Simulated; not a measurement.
## Elastic constants of Cs2PtC2: input and output

These are results of an electronic-structure code, DFT PBEsol, scalar-relativistic, plane waves, PAW, not measurements.

Launched with:
```bash
dft run input.yaml --threads 2 --pin off --max-ram 6144MiB --backend cpu --events-out ev --progress --plain --runs-dir out
```

Input (bare energies are in eV):
```yaml
crystal:
  lattice:
    - [5.583252136, 0.0, 0.0]
    - [-2.791626068, 4.8352381855, 0.0]
    - [0.0, 0.0, 5.2051465748]
  atoms:
    - { symbol: Cs, position: [0.3333333333, 0.6666666667, 0.270387452] }
    - { symbol: Cs, position: [0.6666666667, 0.3333333333, 0.729612548] }
    - { symbol: Pt, position: [0.0, 0.0, 0.0] }
    - { symbol: C, position: [0.0, 0.0, 0.3777617747] }
    - { symbol: C, position: [0.0, 0.0, 0.6222382253] }
basis:
  ecutwfc: 420
kpoints:
  mp_grid: { grid: [6, 6, 6] }
hamiltonian:
  xc: pbesol
scf:
  occupations: { method: fixed }
output:
  forces: true
  stress: true
  eigenvalues: true
elastic:
  mode: relaxed_ion
  stencil: two_point
```

From the output:
```
--- Elastic constants: 3 strain directions × 2 members + reference (group order 12) ---
  dense FFT box of the reference and of every strained cell: 40×40×36
  strains applied: 11, 33, 23; error gains: componentwise 1.00 (the most a stress slope's error grows in a printed constant), spectral 1.41 (1 for all six strains in a standard setting)
  reference relaxed by the batch: 3 steps; max|allowed force component| 9.62e-4 eV/Å at the deck's positions, 3.30e-6 at the last accepted step, 3.28e-6 by the solve of record
  largest displacement 2.9e-5 Å; the constants are those of the deck's cell at these positions:
  atoms:
    - { symbol: Cs, position: [0.33333333333333326, 0.6666666666666666, 0.27038196129591147] }
    - { symbol: Cs, position: [0.6666666666666666, 0.33333333333333326, 0.7296180387040885] }
    - { symbol: Pt, position: [1.7425263301844267e-35, 2.6554085796790874e-36, -1.8548424710066285e-36] }
    - { symbol: C, position: [-1.7177259800029087e-34, -3.757403140245912e-34, 0.377760540464445] }
    - { symbol: C, position: [1.769880902804892e-34, 3.677740882855539e-34, 0.6222394595355549] }
  C = ∂σ_k/∂η_j (tension-positive GPa; Voigt order 11 22 33 23 13 12):
        36.261     19.651      9.288     -2.001      0.000     -0.000
        19.651     36.261      9.288      2.001      0.000      0.000
         9.285      9.285    298.847     -0.000      0.000      0.000
        -2.002      2.002      0.000      4.765     -0.000      0.000
        -0.000      0.000     -0.000      0.000      4.765     -2.002
         0.000     -0.000      0.000     -0.000     -2.001      8.305
  reference stress σ⁰ (GPa):     -0.002     -0.002     -0.000      0.000      0.000      0.000
  C* (energy form; C + prestress term) asymmetry max|C*_kj − C*_jk| = 6.894e-4 GPa — a small one proves nothing (zero by symmetry where the batch's group is 432, −43m or m−3m); a large one is finite-difference/SCF noise where every solve ...
  moduli (Voigt/Reuss/Hill, GPa): K = 49.76/26.83/38.29   G = 25.78/6.64/16.21   E = 42.61   ν = 0.315
  mechanically stable: yes (min eigenvalue of sym C = 3.86 GPa)
  the stresses are not corrected for the forces that the relaxations left standing (`elastic.f_tol`)
  strain η (Voigt 11):  stress-route row diagonal C_11 = 36.26 GPa, energy-path curvature d²(F+E_count+ΔE)/dδ²/Ω₀ = 36.23 GPa
         δ    σ_11 (GPa) F (eV) n_scf n_hpsi n_pw
    -2.000e-3      -0.0754      -24048.9815888       8   28467   2777   relax 4 steps, max|allowed force component| 2.08e-5 eV/Å
     2.000e-3       0.0696      -24048.9816041       8   28721   2777   relax 3 steps, max|allowed force component| 9.99e-6 eV/Å
  strain η (Voigt 33):  stress-route row diagonal C_33 = 298.85 GPa, energy-path curvature d²(F+E_count+ΔE)/dδ²/Ω₀ = 298.77 GPa
         δ    σ_33 (GPa) F (eV) n_scf n_hpsi n_pw
    -2.000e-3      -0.6047      -24048.9811124       8   14120   2777   relax 4 steps, max|allowed force component| 2.44e-6 eV/Å
     2.000e-3       0.5907      -24048.9811598       9   15024   2777   relax 3 steps, max|allowed force component| 1.36e-5 eV/Å
  strain η (Voigt 23):  stress-route row diagonal C_44 = 4.76 GPa, energy-path curvature d²(F+E_count+ΔE)/dδ²/Ω₀ = 4.77 GPa
         δ    σ_23 (GPa) F (eV) n_scf n_hpsi n_pw
    -2.000e-3      -0.0095      -24048.9816443       9   30319   2777   relax 4 steps, max|allowed force component| 4.09e-6 eV/Å
     2.000e-3       0.0095      -24048.9816443      10   31905   2777   relax 4 steps, max|allowed force component| 7.15e-7 eV/Å
```

It took 5.7 min on 2 threads of Intel(R) Xeon(R) Processor @ 2.50GHz (Skylake/Cascade Lake), on a shared host, peak memory 0.62 GiB.

Spin–orbit coupling is left out, which can shift energies with elements as heavy as these.